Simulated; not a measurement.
**Rb2NiO2: does the functional change the magnetic order?**

```
CELL_PARAMETERS angstrom
-4.16600 4.16600 13.14600
2.08300 -2.08300 6.57300
2.08300 2.08300 -6.57300
ATOMIC_POSITIONS crystal
Rb 0.17255 0.34510 0.00000
Rb 0.32745 0.65490 0.00000
Ni 0.00000 0.00000 0.00000
O 0.06365 0.12730 0.00000
O 0.43635 0.87270 0.00000
Rb 0.67255 0.34510 0.00000
Rb 0.82745 0.65490 0.00000
Ni 0.50000 0.00000 0.00000
O 0.56365 0.12730 0.00000
O 0.93635 0.87270 0.00000
```

The same starts (parallel, antiparallel patterns that fit this cell, and no moments) were run with plane-wave PAW DFT (atoms fixed, collinear spin, no spin-orbit coupling; 4×8×8 Γ-centred mesh, fermi-dirac occupations of width 0.050 eV) at these levels: r2SCAN, 500 eV; r2SCAN with U_eff = 2.5 eV on Ni d (all-electron-ortho-atomic projectors), 500 eV.

Task: Which order does each level favour, and how strongly?

Result: The runs give, at zero smearing:

```json
{"level": "r2SCAN", "lowest state": "antiparallel, compensated", "mean moment on Ni (μB)": "1.27", "parallel less best compensated antiparallel (meV per Ni)": "+5", "gain over no moments (meV per Ni)": "1156"}
{"level": "r2SCAN + U", "lowest state": "antiparallel, compensated", "mean moment on Ni (μB)": "1.34", "parallel less best compensated antiparallel (meV per Ni)": "+4", "gain over no moments (meV per Ni)": "1629"}
```

Site moments are taken in small spheres that don't touch (radius about 0.4 of the atom's shortest bond), so those of the magnetic atoms read low. The two orders aren't resolved at any level: the difference runs from +4 to +5 meV per Ni.

The cell is that of a Crystallography Open Database entry, unchanged but doubled along one cell vector so that moments can oppose.

Caveats: only orders that fit this cell were tried, so the true order may need a larger cell or canted moments; atoms and cell are held at the entry's values; differences under about 5 meV per magnetic atom weren't tested against a denser mesh or another U, and are taken as unresolved; the U is a value in common use, not computed for this crystal; the state without moments isn't the paramagnet, so the last column is no ordering energy, and a U inflates it.
